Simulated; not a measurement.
Set up this calculation, as the native input.

```yaml
Task: band structure
Functional: PBE
Potentials_or_basis: built-in PAW
Cutoff: "420 eV (not typed: the program's choice for these potentials)"
k_mesh: 9 × 9 × 8
Occupations: fermi-dirac, width 0.05 eV
Spin: collinear spin, ferromagnetic start
Starting_moments: "[0.0, 4.0] μB"
Path: "[[\"G\", \"X\", \"M\", \"G\", \"Z\", \"R\", \"A\", \"Z\"], [\"X\", \"R\"], [\"M\", \"A\"]]"
Points_for_each_segment_of_the_path: 14
```

MnPd:

```
Pd Mn
1.0
     2.87700    0.00000    0.00000
     0.00000    2.87700    0.00000
     0.00000    0.00000    3.58500
Pd Mn
1 1
Cartesian
  1.4385 1.4385 1.7925
  0.0000 0.0000 0.0000
```

The input as run:

input.yaml

```yaml
crystal:
  lattice:
    - [2.877, 0.0, 0.0]
    - [0.0, 2.877, 0.0]
    - [0.0, 0.0, 3.585]
  atoms:
    - { symbol: Pd, position: [0.5, 0.5, 0.5] }
    - { symbol: Mn, position: [0.0, 0.0, 0.0], spin: 4.0 }
hamiltonian:
  xc: pbe
  pseudopotentials: { kind: paw }
magnetization:
  spin_polarized: true
kpoints:
  mp_grid: { grid: [9, 9, 8] }
  band_path:
    path:
      - [[0.0, 0.0, 0.0], [0.0, 0.5, 0.0], [0.5, 0.5, 0.0], [0.0, 0.0, 0.0], [0.0, 0.0, 0.5], [0.0, 0.5, 0.5], [0.5, 0.5, 0.5], [0.0, 0.0, 0.5]]
      - [[0.0, 0.5, 0.0], [0.0, 0.5, 0.5]]
      - [[0.5, 0.5, 0.0], [0.5, 0.5, 0.5]]
    npoints: 14
scf:
  occupations: { method: fermi_dirac, width: 0.05 }
  n_extra_bands: 6
output:
  forces: true
  stress: true
  eigenvalues: true
  fatbands: false
  write_density: true
  write_potential: true
  elf: true
  volumetric_format: npy
```

Potentials or basis: built-in PAW.

Command:

```console
$ dft run input.yaml --threads 2 --pin off --max-ram 5632MiB --backend cpu --events-out ev --progress --plain --runs-dir out
```

Results of the run:

```yaml
Pressure: 3.1 GPa
Band_gap_on_the_k_mesh: none (metal or under the smearing width)
Net_moment: 4.38 μB per cell
Absolute_moment: 4.47 μB per cell
Site_moments: Pd +0.36; Mn +3.91 μB
```

Run time: 4.8 s on 2 threads of Intel(R) Xeon(R) Platinum 8488C (Sapphire Rapids) (shared host), peak memory 0.47 GiB.
